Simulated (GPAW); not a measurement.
# SnS2 (Berndtite-2T) (P-3m1) in GPAW: single point with LDA

Aim: the single point of SnS2 (Berndtite-2T) with LDA.

All numbers are computed with GPAW 26.7.0; they aren't measurements. Logs are shortened: lines on timing, memory, paths and dates and some standing lists are left out, and cuts for length are marked. The log counts tension as positive stress, the text compression.

## (1) The structure

It takes space group P-3m1 (No. 164, trigonal). Conventional cell: a = 3.639 Å, b = 3.639 Å, c = 5.868 Å, α = 90.00°, β = 90.00°, γ = 120.00°. Around Sn (site symmetry -3m) lie 6 S at 2.56 Å. Around S (site symmetry 3m) lie 3 Sn at 2.56 Å.

## (2) Single point, LDA

File run.py:

```python
from ase import Atoms
from ase.dft.bandgap import bandgap
from ase.io import write
from ase.units import GPa
from gpaw import GPAW, PW

atoms = Atoms(['Sn', 'S', 'S'],
              cell=[[3.639, 0.0, 0.0],
                    [-1.8195, 3.1514664444, 0.0],
                    [0.0, 0.0, 5.868]],
              scaled_positions=[[0.0, 0.0, 0.0],
                                [0.6666666667, 0.3333333333, 0.75],
                                [0.3333333333, 0.6666666667, 0.25]],
              pbc=True)

calc = GPAW(mode=PW(450),
            xc='LDA',
            kpts={'size': (7, 7, 4), 'gamma': True},
            occupations={'name': 'fermi-dirac', 'width': 0.05},
            nbands=24,
            maxiter=120,
            txt='gpaw.txt')
atoms.calc = calc
energy = atoms.get_potential_energy()
forces = atoms.get_forces()
stress = atoms.get_stress()
calc.write('gs.gpw')
write('result.traj', atoms)
print(f'Energy: {energy:.6f} eV')
print('Forces (eV/A):')
print(forces.round(4))
print('Stress (GPa):', (stress / GPa).round(3))
print('Fermi level:', round(calc.get_fermi_level(), 4), 'eV')
print(f'Gap: {bandgap(calc)[0]:.4f} eV, direct: {bandgap(calc, direct=True)[0]:.4f} eV')
```

Potentials or basis: the program's PAW data sets (release 1.2.1) made for this functional, pw.

On the command line:

```bash
OMP_NUM_THREADS=1 python run.py
```

gpaw.txt:

```text
__  _  _
 | _ |_)|_||  |
 |__||  | ||/\| - 26.7.0

Input parameters:
  mode=PW(ecut=450.00000000000006),
  kpts=MonkhorstPack(size=(7, 7, 4), gamma=True),
  maxiter=120,
  nbands=24,
  occupations=Occupations(name='fermi-dirac', width=0.05),
  xc=XC(name='LDA')

Diagonalizing LCAO Hamiltonian
Converting LCAO to pw mode

            S

         S

       Sn

Atoms  # Å, Bohr magnetons
|   | symbol |         x |        y |        z |    initial magnetic moments |
|---|--------|-----------|----------|----------|-----------------------------|
| 0 |     Sn |  0.000000 | 0.000000 | 0.000000 | ( 0.0000,  0.0000,  0.0000) |
| 1 |      S |  1.819500 | 1.050489 | 4.401000 | ( 0.0000,  0.0000,  0.0000) |
| 2 |      S | -0.000000 | 2.100978 | 1.467000 | ( 0.0000,  0.0000,  0.0000) |

Unit cell  # Å
| periodic |         x |        y |        z |  lengths |     angles |
|----------|-----------|----------|----------|----------|------------|
|      yes |  3.639000 | 0.000000 | 0.000000 | 3.639000 |  90.000000 |
|      yes | -1.819500 | 3.151466 | 0.000000 | 3.639000 |  90.000000 |
|      yes |  0.000000 | 0.000000 | 5.868000 | 5.868000 | 120.000000 |

Number of symmetries: 12
Symmetry operations  # r_c * U_cc + t_c -> r_c
|    | kind |            matrix            |
|----|------|------------------------------|
|  0 |  σ   |  1, 1, 0,  0,-1, 0,  0, 0, 1 |
|  1 |  S6  |  1, 1, 0, -1, 0, 0,  0, 0,-1 |
|  2 |  E   |  1, 0, 0,  0, 1, 0,  0, 0, 1 |
|  3 |  C2  |  1, 0, 0, -1,-1, 0,  0, 0,-1 |
|  4 |  C2  |  0, 1, 0,  1, 0, 0,  0, 0,-1 |
|  5 |  C3  |  0, 1, 0, -1,-1, 0,  0, 0, 1 |
|  6 |  S6  |  0,-1, 0,  1, 1, 0,  0, 0,-1 |
|  7 |  σ   |  0,-1, 0, -1, 0, 0,  0, 0, 1 |
|  8 |  σ   | -1, 0, 0,  1, 1, 0,  0, 0, 1 |
|  9 |  i   | -1, 0, 0,  0,-1, 0,  0, 0,-1 |
| 10 |  C3  | -1,-1, 0,  1, 0, 0,  0, 0, 1 |
| 11 |  C2  | -1,-1, 0,  0, 1, 0,  0, 0,-1 |

BZ-sampling:
  Number of BZ points: 196
  Number of IBZ points: 28

  Monkhorst-Pack size: [7, 7, 4]
  Monkhorst-Pack shift: [0.0, 0.0, 0.125]

K-points  # in reciprocal-cell coordinates
|     |                                coordinates |     weight |
|-----|--------------------------------------------|------------|
|   0 | (  0.00000000,   0.00000000,   0.00000000) | 0.00510204 |
|   1 | (  0.00000000,   0.00000000,   0.25000000) | 0.01020408 |
|   2 | (  0.00000000,   0.00000000,   0.50000000) | 0.00510204 |
|   3 | (  0.14285714,   0.00000000,  -0.25000000) | 0.03061224 |
|   4 | (  0.14285714,   0.00000000,   0.00000000) | 0.03061224 |
|   5 | (  0.14285714,   0.00000000,   0.25000000) | 0.03061224 |
|   6 | (  0.14285714,   0.00000000,   0.50000000) | 0.03061224 |
|   7 | (  0.28571429,  -0.14285714,   0.00000000) | 0.03061224 |
|   8 | (  0.28571429,  -0.14285714,   0.25000000) | 0.06122449 |
|   9 | (  0.28571429,  -0.14285714,   0.50000000) | 0.03061224 |
| ... |                                            |            |
|  27 | (  0.42857143,   0.42857143,   0.50000000) | 0.03061224 |

Plane wave coefficients: 1472
Cutoff: 450.00000000000006 eV

Spin-components: 1 (collinear spins)
Bands:           24
Projectors:      16
Spin-degeneracy: 2
Datatype:        complex128

Parallelization:
  kpt:    1
  domain: 1
  band:   1

Density:
  Valence electrons: 26.0
  Components: 1
  Grid points: [18 18 30]
  Charge: 0.0  # |e|

Potential:
  Grid points: [18 18 30]

species:
  Sn:
    name:    Tin
    Z:       50.0
    valence: 14
    core:    36
    charge:  0.0  # [|e|]
    compensation charges:
      type: gauss
      rc: 0.38  # [Å]
      lmax: 2
    cutoffs:
      filter: 2.23  # [Å]
      core: 2.35  # [Å]
    projectors
    | kind |    occ | energy [eV] | rcut [Å] |
    |------|--------|-------------|----------|
    |   5s |  2.000 |     -10.799 |    1.201 |
    |   5p |  2.000 |      -3.869 |    1.270 |
    |   4d | 10.000 |     -25.910 |    1.185 |
    |    s |        |      16.413 |    1.201 |
    |    p |        |      23.342 |    1.270 |
    |    d |        |       1.302 |    1.185 |

    Using partial waves for Sn as LCAO basis

  S:
    name:    Sulfur
    Z:       16.0
    valence: 6
    core:    10
    charge:  0.0  # [|e|]
    compensation charges:
      type: gauss
      rc: 0.24  # [Å]
      lmax: 2
    cutoffs:
      filter: 1.77  # [Å]
      core: 1.66  # [Å]
    projectors
    | kind |    occ | energy [eV] | rcut [Å] |
    |------|--------|-------------|----------|
    |   3s |  2.000 |     -17.278 |    0.974 |
    |   3p |  4.000 |      -7.106 |    0.979 |
    |    s |        |       9.933 |    0.974 |
    |    p |        |      20.105 |    0.979 |
    |    d |        |       0.000 |    0.900 |

    Using partial waves for S as LCAO basis

Reference energy: -189514.754698  # eV

eigensolver:
  PPCG
  Converge bands: occupied
  niter=2

density mixing:
  MSR1-Mixer
  Pratt-step length: 0.05
  Maximum mixing coefficient: 0.75
  Old densities: 10
  SVD Regularization: 0.005
  Good broyden scale: 1.0
  Trust region scale: 1.0
  Backstep threshold: 4.0
  History deletion threshold: 6.0
  Fourier metric: weight=20.0, sigma=0.015

occupation numbers:
  Fermi-Dirac:
    width: 0.0500  # eV

poisson solver:
  ecut: 3600.0000000000005  # eV

xc functional:
  name: None

convergence criteria:
- Maximum [total energy] change in last 3 cyles: 0.0005 eV / valence electron
- Maximum integral of absolute [dens]ity change: 0.0001 electrons / valence electron
- Maximum integral of absolute [eigenst]ate change: 4e-08 eV^2 / valence electron
maximum number of iterations: 120

SCF iterations
|iter     | |      energy | eigst |  dens |
|---------|-|-------------|-------|-------|
|iter:   1| |  -15.700542 | +0.07 |       |
|iter:   2| |  -15.613716 | -1.84 | -1.17 |
|iter:   3| |  -15.285603 | -1.69 | -1.21 |
|iter:   4| |  -15.251431 | -2.52 | -1.66 |
|iter:   5| |  -15.249479 | -4.09 | -2.07 |
|iter:   6| |  -15.248816c| -4.20 | -2.39 |
|iter:   7| |  -15.248816c| -5.92 | -3.40 |
|iter:   8| |  -15.248817c| -7.08 | -3.95 |
|iter:   9| |  -15.248817c| -7.61c| -4.65c|

Converged in 9 steps
Energy contributions relative to reference atoms: (reference = -189514.754698)

Energy contributions:
  Kinetic:          19.502469
  Coulomb:         -17.742416
  Zero:              0.008535
  External:          0.000000
  Xc:              -17.017405
  Entropy:          -0.000000
  Spinorbit:         0.000000
  ----------------------------
  Free energy:     -15.248817
  Extrapolated:    -15.248817

dipole moment: (-6.096383, -10.559246, -19.661213)  # |e|*Ang

Fermi level: 5.209
Eigenvalues  # (at kpt = [0.000, 0.000, 0.000])
| band index |      eig [eV] | occ [0-2] |
|------------|---------------|-----------|
|          0 |       -16.310 |     2.000 |
|        ... |               |           |
|          5 |        -9.340 |     2.000 |
|          6 |        -7.197 |     2.000 |
|          7 |        -1.201 |     2.000 |
|          8 |         3.885 |     2.000 |
|          9 |         3.885 |     2.000 |
|         10 |         4.193 |     2.000 |
[... 8 lines left out ...]
|         19 |        13.974 |     0.000 |
|         20 |        14.881 |     0.000 |
|        ... |               |           |
|         23 |        15.936 |     0.000 |

Gap: 1.280 eV
Transition (v -> c):
  (s=0, k=0, n=12, [0.00, 0.00, 0.00]) -> (s=0, k=18, n=13, [0.43, 0.00, -0.25])
Direct/indirect transitions are different
Direct gap: 1.730 eV
Transition at: (s=0, k=0, n=12, [0.00, 0.00, 0.00])

Forces  # eV/Ang
|       x |        y |        z |
|---------|----------|----------|
| 0.00000 |  0.00000 |  0.00000 |  # Sn   0
| 0.00000 | -0.00000 |  0.03478 |  # S    1
| 0.00000 |  0.00000 | -0.03478 |  # S    2

Stress tensor  # eV/Ang^3
|         x |         y |         z |
|-----------|-----------|-----------|
|  0.011397 |  0.000000 |  0.000000 |
| -0.000000 |  0.011397 | -0.000000 |
|  0.000000 | -0.000000 |  0.011625 |

# Writing to gs.gpw (mode='')
```

Run time: 8.8 s. Hardware: 1 thread of Intel Xeon 6975P-C (Granite Rapids), shared host; peak memory 0.16 GiB.

Results:

* Free energy: -15.2488 eV
* Pressure: -1.8 GPa
* Largest force: 0.035 eV/Å
* Band gap on the k mesh: 1.28 eV, indirect (least direct gap 1.73 eV)

Forces in eV/Å, atoms in the order of the input:
```
Sn   0.000  0.000  0.000
S    0.000  0.000  0.035
S    0.000  0.000 -0.035
```

Caveat: the cutoff is short for stress and forces, so pressures can be off by a GPa or more; spin-orbit coupling is left out, which moves the levels of the heavy elements; an odd mesh through Γ misses points on the zone boundary, where band edges often lie.
